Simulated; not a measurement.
# YSi2: LAPW beside PAW, part 2 of 2

Does the method matter for YSi2? The same cell, functional and mesh are run with all-electron LAPW, PAW with frozen cores and datasets made for this crystal.

DFT PBE; a database cell (COD). «Crystal datasets» are all-electron PAW datasets made for this crystal.

## Step 4: Datasets made for this crystal

input.yaml

```yaml
crystal:
  lattice:
    - [3.8300011707, 0.0, 0.0]
    - [-1.9150005853, 3.3168783103, 0.0]
    - [0.0, 0.0, 4.14]
  atoms:
    - { symbol: "Y", position: [0.0, 0.0, 0.0] }
    - { symbol: Si, position: [0.3333333333, 0.6666666667, 0.5] }
    - { symbol: Si, position: [0.6666666667, 0.3333333333, 0.5] }
kpoints:
  mp_grid: { grid: [12, 12, 10] }
  band_path:
    path:
      - [0.0, 0.0, 0.0]
      - [0.5, 0.0, 0.0]
      - [0.3333333333, 0.3333333333, 0.0]
      - [0.0, 0.0, 0.0]
      - [0.0, 0.0, 0.5]
      - [0.5, 0.0, 0.5]
      - [0.3333333333, 0.3333333333, 0.5]
      - [0.0, 0.0, 0.5]
      - [0.5, 0.0, 0.5]
    npoints: 8
scf:
  occupations: { method: fermi_dirac, width: 0.08 }
hamiltonian:
  xc: pbe
  pseudopotentials: { kind: all_electron, datasets: crystal }
output:
  forces: true
  stress: true
  eigenvalues: true
  efg: { contact_densities: true }
```

Standard output:

```text
hamiltonian.pseudopotentials.datasets: crystal makes datasets for this crystal and solves the spheres of its atoms anew in each pass: cutoff 220.0 eV, the density's 880.0 eV; for an error of 0.50 meV an atom under PBE, 1.5 meV for the cell; an energy difference from a run of another recipe may be off by several times the error for the cell, under r2SCAN by more, where some 0.1 meV an atom stays at smaller errors; Si in spheres of 1.101 Å, 4 of its electrons in bands; Y in spheres of 1.376 Å, 11 of its electrons in bands
Y: output.efg is read without spin–orbit coupling, which moves field gradients at and beside such atoms by some per cent and up to a factor of two; PAW files take it under magnetization.noncollinear and magnetization.spin_orbit
Engine: dft
Pseudopotentials: kind: all_electron
Pseudopotential: Y, paw, valence charge 11, recommended cutoff 220 eV (normal), Koelling and Harmon's equation, gaussian nucleus
Pseudopotential: Si, paw, valence charge 4, recommended cutoff 220 eV (normal), Koelling and Harmon's equation, gaussian nucleus
Functional definition: PBE
  parameter kappa = 0.804
  parameter beta = 0.06672455060314922
  exchange = pbe_x(kappa = kappa, mu = beta*pi^2/3)
  correlation = pbe_c(beta = beta)
Crystal: 3 atoms, lattice volume = 52.593 Å³
Basis set: ecut = 220 eV, 395 PW (Γ), exchange–correlation on 40×40×48 points (8 copies of the dense FFT grid, shifted against one another)
Bands: 14, of which v1, the nominal top of the filled ones, is band 10 counted from 1 (9 counted from 0)
Symmetry: 24 space group operations
Space group: P6/mmm (ITA 191), of the structure as read, at distance tolerance 3.7e-5 Å
k-points: 114 of 1440
Non-local potential: Y, projectors of the file, l = 0: 2, l = 1: 2, l = 2: 2
Non-local potential: Si, projectors of the file, l = 0: 1, l = 1: 1
PAW form: soft (Blöchl's): semilocal exchange-correlation on the pseudo side does not see the compensation charge
PAW one-centre angular grid: Y, 590 points (default); XC on its mesh's 1893 points in the sphere
PAW one-centre angular grid: Si, 110 points (default); XC on its mesh's 1927 points in the sphere
Initial density: superposition of atomic densities (neutral atoms: chi_scale 0, normalization atom)
Initial wavefunctions: pseudopotential atomic-orbital guess
Functional: x = pbe(κ = 0.804, μ = 0.2195149727645171), c = pbe(β = 0.06672455060314922)
iter 1 solved again at ethr=4.14e-3 eV; its pass at ethr=1.00e-1 eV (dr2=7.87e-1 eV) is discarded
SCF iter   1: F=—  HF=-107905.359481 eV  |F-HF|=—  |Δ(HF+E_count)|=         —  Δρ=3.31e-2  dr2=1.03e0  ethr=4.14e-3  ⟨swp⟩=3.9  Hψ=9622  notcnv=0
preconditioner: auto → none  [metal: Δε(μ)=0.005 eV  Ē_g=8.157 eV  σ=0.080 eV  W_gap=0.02  n_scr=8 (ndim 8)  ℏωp=17.0 eV  f_vac=0.005  D(μ)=1.38/eV (n_scr^D=8)  sad-step TF]
SCF iter   2: F=—  HF=-107905.176783 eV  |F-HF|=—  |Δ(HF+E_count)|=   1.83e-1  Δρ=1.98e-2  dr2=3.49e-1  ethr=4.14e-3  ⟨swp⟩=2.6  Hψ=3294  notcnv=0  defer=1
SCF iter   3: F=—  HF=-107905.138461 eV  |F-HF|=—  |Δ(HF+E_count)|=   3.83e-2  Δρ=7.18e-3  dr2=6.46e-2  ethr=1.84e-3  ⟨swp⟩=4.2  Hψ=4564  notcnv=0  defer=10
iter 4 solved again at ethr=8.58e-6 eV; its pass at ethr=3.40e-4 eV (dr2=1.63e-3 eV) is discarded
SCF iter   4: F=—  HF=-107905.123356 eV  |F-HF|=—  |Δ(HF+E_count)|=   1.51e-2  Δρ=1.35e-3  dr2=1.69e-3  ethr=8.58e-6  ⟨swp⟩=2.5  Hψ=8591  notcnv=0  defer=2
SCF iter   5: F=—  HF=-107905.123215 eV  |F-HF|=—  |Δ(HF+E_count)|=   1.41e-4  Δρ=4.77e-4  dr2=2.75e-4  ethr=8.58e-6  ⟨swp⟩=2.3  Hψ=2801  notcnv=0  defer=2
SCF iter   6: F=—  HF=-107905.123175 eV  |F-HF|=—  |Δ(HF+E_count)|=   4.01e-5  Δρ=5.85e-5  dr2=3.25e-6  ethr=1.45e-6  ⟨swp⟩=3.4  Hψ=3336  notcnv=0
SCF iter   7: F=—  HF=-107905.123175 eV  |F-HF|=—  |Δ(HF+E_count)|=   5.97e-8  Δρ=1.80e-5  dr2=4.84e-7  ethr=1.71e-8  ⟨swp⟩=3.3  Hψ=3525  notcnv=0
SCF iter   8: F=-107905.123175 eV  HF=-107905.123175 eV  |F-HF|=9.65e-9  |Δ(HF+E_count)|=   1.80e-7  Δρ=3.38e-6  dr2=1.05e-8  ethr=2.55e-9  ⟨swp⟩=3.0  Hψ=3258  notcnv=0
SCF 1 converged in 8 iterations: F = -107905.123172 eV  dr2 = 1.05e-8
  Residual-converged pass: ⟨swp⟩=4.1  Hψ=3956  notcnv=0  max |occ|·‖R‖ = 6.4e-6 eV (tolerance 6.5e-6 eV)  dr2=1.11e-8  dr2_onsite=5.88e-9  max |Δocc| = 1.1e-8
NSCF: frozen V_eff on 65 k-points
SCF converged after 8 iterations
Free energy (F): -107905.123172 eV
Harris-Foulkes:  -107905.123172 eV  (|F-HF|=9.65e-9)
Internal energy: -107905.090685 eV  (E = F + TS)
E sigma→0 (E₀):  -107905.106928 eV
Entropy (-TS):   -0.032487 eV (-10.829 meV/atom)
Past the cutoff: the bands carry plane waves up to 1.75 times it, of which those up to 1.5 times it add -0.000296 eV an atom, each by itself; the spheres take 0.000160 eV an atom off the energy for waves past 1.75 times it
By the cutoff:   a pressure is off by up to 0.006 GPa (1.2 times the spheres' own share and the shells' term, over an atom's volume, and 0.004 GPa: a bound that held against runs at twice the plane waves)
Past the cutoffs: a stress includes 0.0017 GPa for waves and charges beyond them, in addition to the slope of what the spheres take
In the spheres:  the bands' charges fall short by 2.0e-7 e at most (sound up to 1e-3)
Fermi energy:    14.052525 eV
--- Per-component energies (eV) ---
  The terms above E_closure are by the made datasets' own strengths, without shells solved beside the bands.
--- Forces (eV/Å), atoms counted from 1 ---
  atom   1  Y      0.00000000     0.00000000    -0.00000000
  atom   2  Si    -0.00000000    -0.00000000    -0.00000000
  atom   3  Si     0.00000000     0.00000000     0.00000000
  max |Σ_I F_I| component: 1.85e-17 eV/Å
--- Stress (GPa, compression-positive) ---
       18.195889       0.000000      -0.000000
        0.000000      18.195889      -0.000000
       -0.000000      -0.000000       1.093200
  P = ⅓ Tr σ = 12.4950 GPa (124.950 kbar)
--- PAW observables at the nuclei: V_zz in 10²¹ V/m², potentials from the cell's mean, atoms counted from 1 ---
  atom   1  Y  V_zz =    -0.486091   η = 0.0000   by run symmetry: allowed
            electrostatic potential = -5717.628551 V   contact ρ = 443953.159262 e/Å³
  atom   2  Si V_zz =    -0.816066   η = 0.0000   by run symmetry: allowed
            electrostatic potential = -1364.283035 V   contact ρ = 12818.521886 e/Å³
  atom   3  Si V_zz =    -0.816066   η = 0.0000   by run symmetry: allowed
            electrostatic potential = -1364.283035 V   contact ρ = 12818.521886 e/Å³
--- Band table (eV; the first three rows and the last of 114) ---
  k-point 0: bands = ["-28.5066", "-8.6182", "-8.4590", "-8.4590", "1.0579", "10.6588", "10.6588", "10.8267", "12.0104", "14.1603", "15.2356", "15.2356", "16.5999"]
  k-point 1: bands = ["-28.5062", "-8.6349", "-8.4580", "-8.4580", "1.1361", "10.1673", "10.7108", "10.7108", "12.6665", "14.2259", "14.7547", "14.7547", "17.0242"]
  k-point 2: bands = ["-28.5049", "-8.6781", "-8.4552", "-8.4552", "1.3509", "9.1946", "10.8584", "10.8584", "13.6736", "14.0815", "14.0815", "14.4162", "16.2549"]
  k-point 113: bands = ["-28.4782", "-8.6734", "-8.6406", "-8.6406", "4.5323", "4.5323", "8.3809", "10.9242", "10.9242", "15.4087", "17.3496", "17.3496", "17.8784"]
```

Run time: 15 s. Hardware: 1 thread, shared host.

Read from it: pressure 12.49 GPa; no gap; Vzz Y1 -0.49 (η = 0.00), Si2 -0.82 (η = 0.00) (10²¹ V/m²).

```csv
atom,contact density (e/Å³)
Y1,443953.2
Si2,12818.52
```

## Step 5: The methods compared

| method | pressure (GPa) | Vzz Y1 (10²¹ V/m²) | Vzz Si2 (10²¹ V/m²) | SCF cycles, all passes |
| --- | --- | --- | --- | --- |
| LAPW | 12.50 | – | – | 9 |
| PAW | 12.54 | -0.50 | -0.72 | 7 |
| crystal datasets | 12.49 | -0.49 | -0.82 | 8 |

## Step 6: What came out

This closing draws on all 2 parts.

| quantity | value |
| --- | --- |
| pressure | LAPW 12.50, PAW 12.54, crystal datasets 12.49 GPa |
| gap (LAPW) | none |
| Bader charges (PAW) | Y1 +1.47, Si2 -0.73 e |

In words: The pressure of 12.5 GPa pushes the cell to expand, with the atoms held in place. The count of 53 electrons in bands leaves a band partly filled, so there is no gap. Y 4d carries the largest share, 43 %, of the projected states within 0.3 eV of the Fermi level. The projection holds only the free atom's occupied shells (Y 5s, Y 4d, Si 3s, Si 3p in this range). The field gradient at Si2, the largest by crystal datasets, is -0.72 by PAW and -0.82 by crystal datasets (10²¹ V/m²); frozen cores can miss part of the core's response. No spin–orbit coupling: at heavy atoms the gradients can be off by tens of per cent for that reason. In pressure, PAW differs from LAPW by +0.04 GPa. LAPW took about 2.6 times as long as PAW (57 s against 22 s, on a shared host and with the outputs that each input asks for).
